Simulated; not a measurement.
GaP: moving P off its site

GaP, F-43m, a = 5.450 Å. The program: r2SCAN, PAW, 500 eV, Γ-centred 6×6×6 mesh on 8 atoms, Gaussian smearing 0.05 eV; no spin polarisation.

```yaml
crystal:
  lattice:
    - [5.45050, 0.00000, 0.00000]
    - [0.00000, -5.45050, 0.00000]
    - [0.00000, 0.00000, -5.45050]
  atoms:
    - { symbol: Ga, position: [0.00000, 0.50000, 0.50000] }
    - { symbol: Ga, position: [0.50000, 0.00000, 0.50000] }
    - { symbol: Ga, position: [0.50000, 0.50000, 0.00000] }
    - { symbol: Ga, position: [0.00000, 0.00000, 0.00000] }
    - { symbol: P, position: [0.75000, 0.75000, 0.75000] }
    - { symbol: P, position: [0.25000, 0.25000, 0.75000] }
    - { symbol: P, position: [0.25000, 0.75000, 0.25000] }
    - { symbol: P, position: [0.75000, 0.25000, 0.25000] }
```

Atom 5 (P) moves by x along the unit vector (0.577, 0.577, 0.577), with its periodic images; all else is held. y is the free energy of the cell over the start, F the force along the path summed over the moved atoms.

```tsv
x (Å)	y (meV)	F (eV/Å)
-0.200	208.5	1.90
-0.100	57.1	1.09
0.000	0.0	0.00
0.050	?	?
0.150	161.3	-2.30
0.200	300.7	-3.30
```

**Question.** Fit y = c2 x² + c3 x³ + c4 x⁴ to the energies of the other rows, give the force constant, and predict energy and force of the missing row.

**Answer.** Least squares on the rows shown. y = 6240.0 x² + 5758.4 x³ + 3117.9 x⁴. The force constant is 2 c2 = 12.5 eV/Å² (for all images moving together, not for a lone atom). The force −dy/dx at the missing row is -0.67 eV/Å (computed -0.67). At x = 0.050 the fit asked for gives 16.3 meV. The run gave 16.3 meV, the same to the digits shown.

Run times: 6 of the runs behind this (r2SCAN single point; inputs of 8 atoms) took 19 to 85 s of wall time each (median 79 s), on 1 to 2 threads of Arm Neoverse V1 or Intel Xeon at 2.5 GHz (Skylake/Cascade Lake). Launch command of the longest: `dft run input.yaml --threads 1 --pin off --max-ram 2560MiB --backend cpu --events-out ev --progress --plain --runs-dir out`. The hosts were shared, so the times are rough. The program was a development build.
